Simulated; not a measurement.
# InS: testing the settings of Wannier runs

Aim: run 1 Wannier input for InS as typed, and read from each log whether it ends well.

Method: plane waves, PAW; settings as the input shows.

2 further runs of the same task are left out: 2 that didn't finish.

### 1 The structure to begin with

The structure is orthorhombic, space group Pnnm (No. 58). The conventional cell has a = 4.698 Å, b = 10.671 Å, c = 3.964 Å, α = 90.00°, β = 90.00°, γ = 90.00°. In (site symmetry m) is surrounded by 3 S at 2.53 to 2.56 Å and 1 In at 2.80 Å. S (site symmetry m) is surrounded by 3 In at 2.53 to 2.56 Å.

Coordinates:

```
In S
1.0
     4.69768    0.00000    0.00000
     0.00000   10.67145    0.00000
     0.00000    0.00000    3.96438
In S
4 4
Direct
  0.12363 0.11937 0.00000
  0.87637 0.88063 0.00000
  0.62363 0.38063 0.50000
  0.37637 0.61937 0.50000
  0.95804 0.34449 0.00000
  0.04196 0.65551 0.00000
  0.45804 0.15551 0.50000
  0.54196 0.84449 0.50000
```

Cell and atoms come from an earlier r2SCAN relaxation. No run includes spin-orbit coupling, which matters for In.

### 2 Run 1

Contents of input.yaml:

```yaml
crystal:
  lattice:
    - [4.69768125, 0.0, 0.0]
    - [0.0, 10.6714533214, 0.0]
    - [0.0, 0.0, 3.9643787862]
  atoms:
    - { symbol: In, position: [0.1236337435, 0.1193726579, 0.0] }
    - { symbol: In, position: [0.8763662565, 0.8806273421, 0.0] }
    - { symbol: In, position: [0.6236337435, 0.3806273421, 0.5] }
    - { symbol: In, position: [0.3763662565, 0.6193726579, 0.5] }
    - { symbol: S, position: [0.9580416122, 0.3444854217, 0.0] }
    - { symbol: S, position: [0.0419583878, 0.6555145783, 0.0] }
    - { symbol: S, position: [0.4580416122, 0.1555145783, 0.5] }
    - { symbol: S, position: [0.5419583878, 0.8444854217, 0.5] }
kpoints:
  mp_grid: { grid: [4, 2, 6] }
  band_path:
    path:
      - [[0.0, 0.0, 0.0], [0.5, 2.700926646797e-33, 1.820868273779e-33], [0.5, 0.5, 1.795433426558e-33], [-5.115222123115e-51, 0.5, -2.543484722098e-35], [0.0, 0.0, 0.0], [-2.611257166807e-49, 3.579722762597e-51, 0.5], [0.5, 2.700926646797e-33, 0.5], [0.5, 0.5, 0.5], [-2.611257166807e-49, 0.5, 0.5], [-2.611257166807e-49, 3.579722762597e-51, 0.5]]
      - [[0.5, 2.700926646797e-33, 1.820868273779e-33], [0.5, 2.700926646797e-33, 0.5]]
      - [[-5.115222123115e-51, 0.5, -2.543484722098e-35], [-2.611257166807e-49, 0.5, 0.5]]
      - [[0.5, 0.5, 1.795433426558e-33], [0.5, 0.5, 0.5]]
    npoints: 10
hamiltonian:
  xc: pbe
scf:
  occupations: { method: fixed }
  n_extra_bands: 32
output:
  forces: false
  stress: false
  eigenvalues: true
  wannier:
    kmesh: [4, 2, 4]
    projections:
      - { species: S, l: s, shell: 3 }
      - { species: S, l: p, shell: 3 }
      - { species: In, l: s, shell: 5 }
      - { species: In, l: p, shell: 5 }
    minimise: true
    write_hr: true
    conv_tol: 0.001
    max_iter: 1000
    disentanglement: { window: [-19.45, 24.3], frozen_window: [-1.45, 9.8] }
```

Launch:

```
$ dft run input.yaml --threads 4 --pin off --max-ram 5529MiB --backend cpu --events-out ev --progress --plain --runs-dir out
```

Standard output:

```text
Warning: RAYON_NUM_THREADS=4 ignored (pool sized by the plan → 4); use --threads N
scf.n_extra_bands = 32 over 38 filled bands (N_el = 76.0): the run solves 70 bands
Engine: dft, aarch64-unknown-linux-gnu
Pseudopotentials: kind: paw
Pseudopotential: In, paw, valence charge 13, recommended cutoff 420 eV (normal), In.paw
Pseudopotential: S, paw, valence charge 6, recommended cutoff 420 eV (normal), S.paw
Functional definition: PBE
  parameter kappa = 0.804
  parameter beta = 0.06672455060314922
  exchange = pbe_x(kappa = kappa, mu = beta*pi^2/3)
  correlation = pbe_c(beta = beta)
Crystal: 8 atoms, lattice volume = 198.739 Å³
Basis set: ecut = 420 eV, 3925 PW (Γ)
Bands: 70, of which v1, the nominal top of the filled ones, is band 38 counted from 1 (37 counted from 0)
Symmetry: 8 space group operations
Space group: Pnnm (ITA 58), of the structure as read, at distance tolerance 5.8e-5 Å
k-points: 24 of 48
Non-local potential: In, projectors of the file, l = 0: 2, l = 1: 2, l = 2: 2, l = 3: 2
Non-local potential: S, projectors of the file, l = 0: 2, l = 1: 2, l = 2: 2
PAW form: soft (Blöchl's): semilocal exchange-correlation on the pseudo side does not see the compensation charge
PAW one-centre angular grid: In, 590 points (default); XC on 64 Gauss nodes
PAW one-centre angular grid: S, 110 points (default); XC on 64 Gauss nodes
Initial density: superposition of atomic densities (neutral atoms: chi_scale 0, normalization atom), corrected by the library's trained network
Initial wavefunctions: pseudopotential atomic-orbital guess
Functional: x = pbe(κ = 0.804, μ = 0.2195149727645171), c = pbe(β = 0.06672455060314922)
SCF iter   1: F=—  HF=-26003.707686 eV  |F-HF|=—  |Δ(HF+E_count)|=         —  Δρ=1.79e-3  dr2=1.36e-2  ethr=1.77e-3  ⟨swp⟩=4.9  Hψ=5717  notcnv=0  defer=711
preconditioner: auto → Resta (q_TF=auto, 2.324 Å⁻¹)  ε∞=2.6  [insulator: Δε(μ)=1.742 eV  Ē_g=18.232 eV  n_scr=42 (ndim 8)  ℏωp=23.0 eV  f_vac=0.000  ε∞_Penn≈2.6]
SCF iter   2: F=—  HF=-26003.699637 eV  |F-HF|=—  |Δ(HF+E_count)|=   8.05e-3  Δρ=8.60e-4  dr2=1.00e-3  ethr=1.79e-5  ⟨swp⟩=2.0  Hψ=2904  notcnv=0  defer=720
SCF iter   3: F=—  HF=-26003.699852 eV  |F-HF|=—  |Δ(HF+E_count)|=   2.15e-4  Δρ=3.45e-4  dr2=1.80e-4  ethr=1.32e-6  ⟨swp⟩=2.8  Hψ=2044  notcnv=0  defer=720
SCF iter   4: F=—  HF=-26003.700024 eV  |F-HF|=—  |Δ(HF+E_count)|=   1.72e-4  Δρ=8.49e-5  dr2=1.45e-5  ethr=2.36e-7  ⟨swp⟩=2.0  Hψ=1425  notcnv=0  defer=707
SCF iter   5: F=—  HF=-26003.700043 eV  |F-HF|=—  |Δ(HF+E_count)|=   1.85e-5  Δρ=1.81e-5  dr2=6.65e-7  ethr=1.91e-8  ⟨swp⟩=2.0  Hψ=1481  notcnv=0  defer=621
SCF iter   6: F=-26003.700044 eV  HF=-26003.700044 eV  |F-HF|=2.12e-8  |Δ(HF+E_count)|=   7.75e-7  Δρ=5.65e-6  dr2=8.70e-8  ethr=1.32e-10  ⟨swp⟩=14.5  Hψ=11325  notcnv=0
SCF 1 converged in 6 iterations: F = -26003.700044 eV  dr2 = 8.70e-8
NSCF: frozen V_eff on 124 k-points
NSCF: frozen V_eff on 20 k-points
the Wannier pass solved 20 of the 32 points of its mesh, and has the states at the others by symmetry: states obtained by the crystal's operations at points that were solved too leave a residual of 2.94e-13 eV (read by the count's bands and the next), within 1.67e-5 eV
NSCF: frozen V_eff on 20 k-points
the Wannier pass solved 20 of the 32 points of its mesh, and has the states at the others by symmetry: states obtained by the crystal's operations at points that were solved too leave a residual of 4.01e-13 eV (read by the count's bands and the next), within 1.67e-5 eV
SCF converged after 6 iterations
Free energy (F): -26003.700044 eV
Harris-Foulkes:  -26003.700044 eV  (|F-HF|=2.12e-8)
Internal energy: -26003.700044 eV  (E = F + TS)
E sigma→0 (E₀):  -26003.700044 eV
Fermi energy:    6.545199 eV
--- Per-component energies (eV) ---
  E_band       = -218.775217
  E_kinetic    = 1397.456120
  E_local      = -5626.085453  (includes V_loc(G=0)·N_el)
  E_nonlocal   = 1584.667544
  E_hartree    = 2203.372909
  E_xc         = -1248.081186
  E_vxc        = -744.926503  (∫ρ·V_xc dr)
  E_paw        = -19023.251093  (= ΣΔE_a)
  E_vpaw       = -1236.636663  (= ΣTr[D̂ρ^β])
  E_aug_tail   = 0.000111  (compensation charges beyond the density's cutoff)
  E_ewald      = -5291.778995
  E_smearing   = -0.000000  (= −TS)
  E_closure    = 0.000000  (closes the sum)
  Σ components = -26003.700044   (vs F -26003.700044, Δ=0.00e0)
--- Band table (eV; the first three rows and the last of 24) ---
  k-point 0: bands = ["-7.6431", "-7.6306", "-7.4548", "-7.3486", "-7.2986", "-7.2809", "-7.2697", "-7.2293", "-7.2190", "-7.2150", "-7.2003", "-7.1955", "-7.1539", "-7.1524", "-7.1500", "-7.0675", "-7.0357", "-6.9928", "-6.9391", "-6.9015", "-6.2903", "-5.9707", "-4.7151", "-4.2632", "0.9221", "2.0916", "2.6652", "3.2203", "3.9727", "4.0952", "4.2096", "4.5801", "4.8438", "4.8577", "5.3587", "5.7686", "5.8516", "6.3155", "8.3038", "9.4932", "10.0681", "10.5054", "10.7269", "11.0739", "11.3731", "12.0078", "12.1936", "12.9206", "13.4421", "13.6773", "14.4408", "15.4024", "15.5446", "15.5609", "15.5800", "15.6576", "16.1514", "16.7028", "16.7492", "16.7704", "16.8456", "17.0074", "17.0078", "17.3991", "18.5082", "18.6200", "19.0071", "19.0224", "19.6853", "19.9693"]
  k-point 1: bands = ["-7.6344", "-7.6210", "-7.4459", "-7.3733", "-7.3641", "-7.3321", "-7.2767", "-7.2601", "-7.2342", "-7.2045", "-7.1810", "-7.1673", "-7.1654", "-7.1632", "-7.1314", "-7.0626", "-7.0410", "-7.0230", "-6.9271", "-6.8855", "-6.0508", "-5.7487", "-4.6570", "-4.2403", "0.7682", "1.9506", "2.5823", "2.9596", "3.7763", "3.9591", "4.1634", "4.2160", "4.6279", "5.1232", "5.2907", "5.6884", "5.9125", "6.1630", "8.8061", "9.5551", "10.4190", "10.6728", "10.9188", "11.0928", "11.1401", "11.8587", "12.3671", "12.5403", "12.9966", "13.4507", "14.2374", "14.3033", "14.5249", "15.0483", "15.1391", "15.1566", "15.7771", "16.6893", "16.9151", "17.2918", "17.5044", "17.5576", "18.1635", "18.4595", "18.8984", "19.2587", "19.3417", "19.7673", "19.9794", "20.0755"]
  k-point 2: bands = ["-7.6185", "-7.5956", "-7.5023", "-7.4537", "-7.4304", "-7.4051", "-7.2808", "-7.2629", "-7.2265", "-7.1921", "-7.1778", "-7.1767", "-7.1482", "-7.1304", "-7.1035", "-7.0669", "-7.0521", "-7.0503", "-6.8987", "-6.8715", "-5.5002", "-5.2222", "-4.6269", "-4.2961", "0.4569", "1.4959", "1.6561", "2.6795", "3.4303", "3.9196", "4.1533", "4.6050", "4.6461", "5.2336", "5.4582", "5.6745", "5.7476", "5.9377", "9.0258", "9.5138", "9.6545", "10.2525", "10.3485", "11.1354", "11.2984", "11.8117", "12.0129", "12.1843", "12.7800", "13.3255", "13.8587", "13.9472", "14.6689", "14.8501", "15.6054", "15.6468", "15.6590", "16.5331", "16.9284", "17.1234", "17.7318", "17.8946", "18.6666", "19.3617", "19.5322", "19.7393", "20.2024", "20.2897", "21.0952", "21.2429"]
  k-point 23: bands = ["-7.6250", "-7.6250", "-7.6071", "-7.6071", "-7.4156", "-7.4156", "-7.2912", "-7.2912", "-7.1961", "-7.1961", "-7.1630", "-7.1630", "-7.1191", "-7.1191", "-7.0729", "-7.0729", "-7.0474", "-7.0474", "-6.8773", "-6.8773", "-4.6941", "-4.6941", "-4.4946", "-4.4946", "1.2464", "1.2464", "1.4087", "1.4087", "3.4419", "3.4419", "3.5837", "3.5837", "4.3795", "4.3795", "4.4921", "4.4921", "6.0368", "6.0368", "8.5602", "8.5602", "10.6740", "10.6740", "10.7035", "10.7035", "13.0529", "13.0529", "13.9726", "13.9726", "14.3013", "14.3013", "14.6281", "14.6281", "15.4434", "15.4434", "16.4489", "16.4489", "16.7951", "16.7951", "16.9596", "16.9596", "18.3919", "18.3919", "18.6911", "18.6911", "19.6831", "19.6831", "19.9063", "19.9063", "20.8852", "20.8852"]
Wannier search: line search 1 of at most 1000: gauge-dependent spread (as the search counts it) 20.4747437 Å², largest recent change 7.1e0 Å² and fall left 3.8e-2 Å² against conv_tol 1.0e-3 Å², 0 stops escaped
```

Run time: 39 s. Hardware: 4 threads of Arm Neoverse V2, shared host; peak memory 1 GiB.

The windows are typed on the program's own energy scale, on which the last band filled by count tops at 6.71 eV.

The head of wannier.spreads.toml:

```toml
omega_i_ang2 = 44.6121967177138
omega_d_ang2 = 0.029967433791664718
omega_od_ang2 = 7.216117026019506
omega_total_ang2 = 51.85828117752497
least_projectability = 0.7810780094815464
b_vectors_match_mmn = true
n_iter = 29
converged = true
rejected_fitted_steps = 2
dis_converged = true
dis_n_iter = 264
dis_n_moved = 0
dis_level_miss = 0.006590252483540518
```

The functions (centres in Å, on-site energies from the top of the filled bands):

| n | x | y | z | spread (Å²) | on-site (eV) | nearest atoms | distance (Å) |
| --- | --- | --- | --- | --- | --- | --- | --- |
| 1 | 4.285 | 4.154 | 0.000 | 1.269 | -2.580 | S5 | 0.52 |
| 2 | 0.413 | 6.517 | 0.000 | 1.269 | -2.580 | S6 | 0.52 |
| 3 | 1.936 | 1.182 | 1.982 | 1.269 | -2.580 | S7 | 0.52 |
| 4 | 2.762 | 9.490 | 1.982 | 1.269 | -2.580 | S8 | 0.52 |
| 5 | 4.800 | 3.627 | 0.424 | 1.250 | -2.552 | S5 | 0.52 |
| 6 | 4.800 | 3.627 | -0.424 | 1.250 | -2.552 | S5 | 0.52 |
| 7 | 4.112 | 3.316 | 0.000 | 1.443 | -3.772 | S5 | 0.53 |
| 8 | -0.102 | 7.044 | 0.424 | 1.250 | -2.551 | S6 | 0.52 |
| 9 | -0.102 | 7.044 | -0.424 | 1.250 | -2.552 | S6 | 0.52 |
| 10 | 0.585 | 7.355 | 0.000 | 1.443 | -3.772 | S6 | 0.53 |
| 11 | 2.451 | 1.709 | 1.558 | 1.250 | -2.551 | S7 | 0.52 |
| 12 | 2.451 | 1.709 | 2.406 | 1.250 | -2.552 | S7 | 0.52 |
| 13 | 1.763 | 2.019 | 1.982 | 1.443 | -3.772 | S7 | 0.53 |
| 14 | 2.247 | 8.963 | 2.406 | 1.250 | -2.551 | S8 | 0.52 |
| 15 | 2.247 | 8.963 | 1.558 | 1.250 | -2.552 | S8 | 0.52 |
| 16 | 2.934 | 8.652 | 1.982 | 1.443 | -3.772 | S8 | 0.53 |
| 17 | 1.062 | 0.620 | 0.000 | 1.897 | 2.528 | In1 | 0.81 |
| 18 | 3.636 | 10.052 | 0.000 | 1.897 | 2.528 | In2 | 0.81 |
| 19 | 3.411 | 4.716 | 1.982 | 1.897 | 2.528 | In3 | 0.81 |
| 20 | 1.287 | 5.955 | 1.982 | 1.897 | 2.528 | In4 | 0.81 |
| 21 | 0.061 | 1.277 | -0.682 | 1.937 | 2.369 | In1 | 0.86 |
| 22 | 0.061 | 1.277 | 0.682 | 1.937 | 2.369 | In1 | 0.86 |
| 23 | 1.057 | 1.944 | 0.000 | 1.981 | 2.755 | In1 | 0.82 |
| 24 | 4.636 | 9.395 | 0.682 | 1.937 | 2.368 | In2 | 0.86 |
(8 more functions)

Along the path each interpolated band stays within 0.18, 0.18, 0.09, 0.09, 0.01, 0.01, 0.01, 0.01, 0.05, 0.09, 0.05, 0.05 and so on, 0.96 at most for the rest, eV of the nearest computed level, from the lowest band up; bands outside the frozen window needn't match, and between the mesh's points a coarse mesh lets the others stray too.

### 3 How the runs ended

```tsv
run	settings	ended	result	time
1	PBE, 32 functions, 4×2×4, window -19.45 to 24.3 eV, frozen -1.45 to 9.8 eV	converged	spread 51.86 Å²	39 s
```

In words: 1 converged. These values shouldn't be quoted for the material: the settings weren't chosen for accuracy.
